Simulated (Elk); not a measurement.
An Elk run on YRh with settings drawn from a wide range, so not all are converged; totals and levels move with the basis, and no second program has checked them. Theory: Elk 11.2.3 with local patches, DFT, LDA (von Barth-Hedin), all-electron APW+lo, Dirac cores, scalar-relativistic bands. Elk's input is in atomic units.

Command: `OMP_NUM_THREADS=1 elk` The run took about 52 s on 1 thread of a shared machine.

```
tasks
  0
  110
  115
  10
  21

xctype
  5

rgkmax
  7

gmaxvr
  10

lmaxapw
  8

lmaxo
  8

lmaxi
  2

nrmtscf
  1.5

nempty
  6

epspot
  1e-05

epsengy
  1e-05

maxscl
  60

swidth
  0.0005

stype
  0

lradstp
  4

mixtype
  3

hmaxvr
  4

nxlo
  2

tforce
  .false.

lorbcnd
  .true.

sppath
  './'

avec
  6.62663560645 0.00000000000 0.00000000000
  0.00000000000 6.62663560645 0.00000000000
  0.00000000000 0.00000000000 6.62663560645

atoms
  2
  'Y.in'
  1
  0.500000000000 0.500000000000 0.500000000000   0.000 0.000 0.000
  'Rh.in'
  1
  0.000000000000 0.000000000000 0.000000000000   0.000 0.000 0.000

ngridk
  8 8 8

wplot
  120 100 1
  -0.55 0.3

plot1d
  8 30
  0.0000000000 0.0000000000 0.0000000000
  0.0000000000 0.5000000000 0.0000000000
  0.5000000000 0.5000000000 0.0000000000
  0.0000000000 0.0000000000 0.0000000000
  0.5000000000 0.5000000000 0.5000000000
  0.0000000000 0.5000000000 0.0000000000
  0.5000000000 0.5000000000 0.5000000000
  0.5000000000 0.5000000000 0.0000000000
```

Muffin-tin radii in the species files: Rh 2.58, Y 2.58 bohr.

Structure from Materials Project entry mp-191 (possibly hypothetical), not relaxed further. The listed cell was then made from it by scaling, straining or moving an atom.

Q: What does the run give?

A: It converged; total energy -8164.0760 Ha, charge error 0.0000 e; sphere charges Y1 36.78, Rh2 43.95 e; gap none; Y1 core levels 1s 16829.1, 2s 2301.2, 2p1/2 2101.8, 2p3/2 2025.2, 3s 361.7, 3p1/2 288.3, 3p3/2 276.3, 3d3/2 146.7, 3d5/2 144.5 eV below the Fermi level; 18 SCF iterations.
